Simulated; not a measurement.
Input and command of a calculation (plane waves; scalar-relativistic PAW potentials unless the input names others):

```yaml
crystal:
  lattice:
    - [4.7299473264, 0.0, 0.0]
    - [0.0, 4.7299473264, 0.0]
    - [0.0, 0.0, 4.7299473264]
  atoms:
    - { symbol: V, position: [0.5, 0.25, 0.0] }
    - { symbol: V, position: [0.5, 0.75, 0.0] }
    - { symbol: V, position: [0.25, 0.0, 0.5] }
    - { symbol: V, position: [0.75, 0.0, 0.5] }
    - { symbol: V, position: [0.0, 0.5, 0.25] }
    - { symbol: V, position: [0.0, 0.5, 0.75] }
    - { symbol: As, position: [0.5, 0.5, 0.5] }
    - { symbol: As, position: [0.0, 0.0, 0.0] }
kpoints:
  mp_grid: { grid: [8, 8, 8] }
hamiltonian:
  xc: pbe
scf:
  occupations: { method: tetrahedron }
  convergence: { dr2_threshold: 1.0e-06 }
output:
  forces: true
  eigenvalues: true
  stress: true
accuracy: medium
```

```bash
dft run input.yaml --threads 2 --pin off --max-ram 5120MiB --backend cpu --events-out ev --progress --plain --runs-dir out
```

Abridged log:
```
Warning: output.forces, output.stress, relax.cell or npt_langevin: where a Kohn–Sham band that disperses or a degenerate level is filled in part under the method tetrahedron, the forces or the stress that this run publishes need not agree with its energy (scf.occupations.method in the input reference, under Limitations); prefer a smearing scheme for the forces or the stress
Warning: scf.convergence.dr2_threshold = 1e-6 eV is looser than this run's default, which is 1e-7 eV or tighter. The error in the forces grows as the threshold's square root, so leave the key out unless less accurate forces are enough
Warning: output.stress: scf.convergence.dr2_threshold = 1e-6 eV is looser than the 8e-10 eV advised for a printed stress (1e-10 eV for each atom of the cell: 8). ...
Pseudopotentials: kind: paw
Pseudopotential: V, paw, valence charge 13, recommended cutoff 420 eV (normal)
Pseudopotential: As, paw, valence charge 15, recommended cutoff 420 eV (normal)
Functional definition: PBE
Crystal: 8 atoms, lattice volume = 105.820 Å³
Basis set: ecut = 420 eV, 2103 PW (Γ), exchange–correlation on 64×64×64 points (8 copies of the dense FFT grid, shifted against one another)
Bands: 65, of which v1, the nominal top of the filled ones, is band 54 counted from 1 (53 counted from 0)
Symmetry: 48 space group operations
Space group: Pm-3n (ITA 223), of the structure as read, at distance tolerance 4.7e-5 Å
k-points: 35 of 512
Initial density: superposition of atomic densities (neutral atoms: chi_scale 0, normalization atom), corrected by the library's trained network
Initial wavefunctions: pseudopotential atomic-orbital guess
Functional: x = pbe(κ = 0.804, μ = 0.21951497), c = pbe(β = 0.06672455)
SCF iter   1: F=—  HF=-27190.352810 eV  |F-HF|=—  |Δ(HF+E_count)|=         —  Δρ=4.47e-3  dr2=1.50e-2  ethr=1.77e-3  ⟨swp⟩=5.9  Hψ=7258  notcnv=0  defer=4
SCF iter   2: F=—  HF=-27190.350386 eV  |F-HF|=—  |Δ(HF+E_count)|=   2.42e-3  Δρ=2.42e-3  dr2=4.74e-3  ethr=1.39e-5  ⟨swp⟩=2.1  Hψ=3427  notcnv=0  defer=172
SCF iter   3: F=—  HF=-27190.349586 eV  |F-HF|=—  |Δ(HF+E_count)|=   8.00e-4  Δρ=5.37e-4  dr2=2.60e-4  ethr=4.39e-6  ⟨swp⟩=2.0  Hψ=2734  notcnv=0  defer=172
SCF iter   4: F=—  HF=-27190.350269 eV  |F-HF|=—  |Δ(HF+E_count)|=   6.83e-4  Δρ=1.44e-4  dr2=2.07e-5  ethr=2.41e-7  ⟨swp⟩=2.3  Hψ=3382  notcnv=0  defer=172
SCF iter   5: F=—  HF=-27190.350261 eV  |F-HF|=—  |Δ(HF+E_count)|=   8.23e-6  Δρ=6.21e-5  dr2=2.25e-6  ethr=1.92e-8  ⟨swp⟩=2.1  Hψ=3371  notcnv=0  defer=172
SCF iter   6: F=-27190.350260 eV  HF=-27190.350260 eV  |F-HF|=9.92e-8  |Δ(HF+E_count)|=   8.39e-7  Δρ=1.97e-5  dr2=2.84e-7  ethr=9.26e-10  ⟨swp⟩=6.1  Hψ=7924  notcnv=0
SCF 1 converged in 6 iterations: F = -27190.350260 eV  dr2 = 2.84e-7
SCF converged after 6 iterations
Stability not checked: this state was not tested for a lower state beside it, because cold or Methfessel-Paxton smearing, or corrected tetrahedra, fill the levels in a way that the test cannot read (fill_not_monotonic; see scf.lower_state_search)
Free energy (F): -27190.350260 eV
Harris-Foulkes:  -27190.350260 eV  (|F-HF|=9.92e-8)
Internal energy: -27190.349724 eV  (E = F + TS)
E sigma→0 (E₀):  -27190.350260 eV
Entropy (-TS):   -0.000536 eV (-0.067 meV/atom)
Fermi energy:    17.718789 eV
--- Forces (eV/Å), atoms counted from 1 ---
  atom   1  V      0.00000000     0.00000000     0.00000000
  atom   2  V      0.00000000     0.00000000     0.00000000
  atom   3  V      0.00000000     0.00000000     0.00000000
  atom   4  V      0.00000000     0.00000000     0.00000000
  atom   5  V      0.00000000     0.00000000     0.00000000
  atom   6  V      0.00000000     0.00000000     0.00000000
  atom   7  As     0.00000000     0.00000000     0.00000000
  atom   8  As     0.00000000     0.00000000     0.00000000
--- Stress (GPa, compression-positive) ---
       -0.046155       0.000000       0.000000
        0.000000      -0.046155       0.000000
        0.000000       0.000000      -0.046155
  P = ⅓ Tr σ = -0.0462 GPa (-0.462 kbar)
```

Apart from outputs, empty bands and the relaxation, which only the reference makes, the input differs from a reference run on usual settings in scf.convergence.dr2_threshold: not typed → 1e-06; scf.occupations.width: 0.1 → not typed; scf.occupations.method: "gaussian" → "tetrahedron"; accuracy: not typed → "medium"; basis.ecutwfc: 420 → not typed. The reference, at the same geometry, ended its own course with pressure 0.00 GPa, largest force 0.000 eV/Å, no gap on the mesh. This run converged in 6 SCF iterations with an energy at zero smearing within 0.01 meV/atom of the reference's, pressure -0.05 GPa, largest force 0.000 eV/Å, no gap on the mesh.

Time: 6 s on 2 threads of Arm Neoverse V1, with other jobs on the host, peak memory 0.52 GiB.